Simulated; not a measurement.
The system is LaS.

```xyz
2
Lattice="0.0000 2.9270 2.9270 2.9270 0.0000 2.9270 2.9270 2.9270 0.0000" Properties=species:S:1:pos:R:3 pbc="T T T"
La    0.0000    0.0000    0.0000
S     2.9270    2.9270    2.9270
```

- Program: an electronic-structure code
- Task: relaxation of cell and atoms
- Functional: r2SCAN
- Potentials or basis: built-in PAW
- Cutoff: 500 eV (not typed: the program's choice for these potentials)
- k mesh: 8 × 8 × 8
- Occupations: fermi-dirac, width 0.05 eV
- Spin: no spin polarisation

At the start: volume 25.08 Å³/atom.

Q: Where does the relaxation end?

A: It ends after 4 steps and the volume is 25.54 Å³/atom (+1.8 %); space group Fm-3m (No. 225, to 0.05 Å).

Step by step:
```tsv
step	energy change (eV)	largest force (eV/Å)	volume (Å³)
1	0.0000	0.0000	50.15
2	-0.0043	0.0000	51.12
3	-0.0044	0.0000	51.08
4	-0.0046	0.0000	51.08
```

Final structure:
```xyz
2
Lattice="0.0000 2.9449 2.9449 2.9449 0.0000 2.9449 2.9449 2.9449 0.0000" Properties=species:S:1:pos:R:3 pbc="T T T"
La    0.0000    0.0000    0.0000
S     2.9449    2.9449    2.9449
```

Caveat: the magnetic or orbital state may not be the lowest; the plane-wave basis is chosen anew once the cell has moved, so the energies of steps on either side of that aren't comparable; the PAW data sets come from PBE, with cores solved anew for the run's functional, which leaves a small shift of forces and pressure.

Run time: the r2SCAN cell relaxation behind this (2 atoms in its input) needed 12 s of wall time on 2 threads of Arm Neoverse V2, with a peak memory of 0.48 GiB. Command: `dft run input.yaml --threads 2 --pin off --max-ram 5632MiB --backend cpu --events-out ev --progress --plain --runs-dir out`. The host was shared with other jobs. The program was a development build.
